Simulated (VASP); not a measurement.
The system is NbIr.

```xyz
2
Lattice="2.8503 0.0000 0.0000 0.0000 2.8503 0.0000 0.0000 0.0000 3.8610" Properties=species:S:1:pos:R:3 pbc="T T T"
Ir    0.0000    0.0000    0.0000
Nb    1.4252    1.4252    1.9305
```

* Program: VASP 6.6.1
* Task: relaxation of cell and atoms
* Functional: vdW-DF
* Potentials or basis: VASP PAW PBE potentials, release 64 (Ir, Nb_sv)
* Cutoff: 600 eV
* k mesh: 9 × 9 × 7
* Occupations: fermi-dirac, width 0.05 eV
* Spin: no spin polarisation

At the start: pressure 14.7 GPa; volume 15.68 Å³/atom.

**Question.** Where does the relaxation end?

**Answer.** Over 9 steps the energy falls by 38.1 meV/atom and the volume is 16.56 Å³/atom (+5.6 %); space group P4/mmm (No. 123, to 0.05 Å).

Step by step:
```
step  energy change (eV)  largest force (eV/Å)  pressure (GPa)  volume (Å³)
   1              0.0000                0.0000           14.74        31.37
   2              0.3972                0.0000          -24.91        38.39
   3             -0.0759                0.0000           -0.78        33.23
   4             -0.0761                0.0000           -0.03        33.13
   5             -0.0761                0.0000            0.17        33.09
   6             -0.0761                0.0000            0.18        33.09
   7             -0.0761                0.0000            0.16        33.09
   8             -0.0762                0.0000           -0.12        33.13
   9             -0.0762                0.0000            0.02        33.11
```

Final structure:
```
Ir Nb
1.0
     2.89813    0.00000    0.00000
     0.00000    2.89813    0.00000
     0.00000    0.00000    3.94250
Ir Nb
1 1
Cartesian
  0.0000 0.0000 0.0000
  1.4491 1.4491 1.9713
```

Caveat: the PAW data sets were made with another functional, which shifts forces and pressure a little.

Timing: the vdW-DF cell relaxation behind this (2 atoms in its input) took 4.7 min on one MPI rank of Intel Xeon Platinum 8488C (Sapphire Rapids). Launch command: `mpirun -np 1 vasp_std > vasp.out`. The host was shared, so the time is rough.
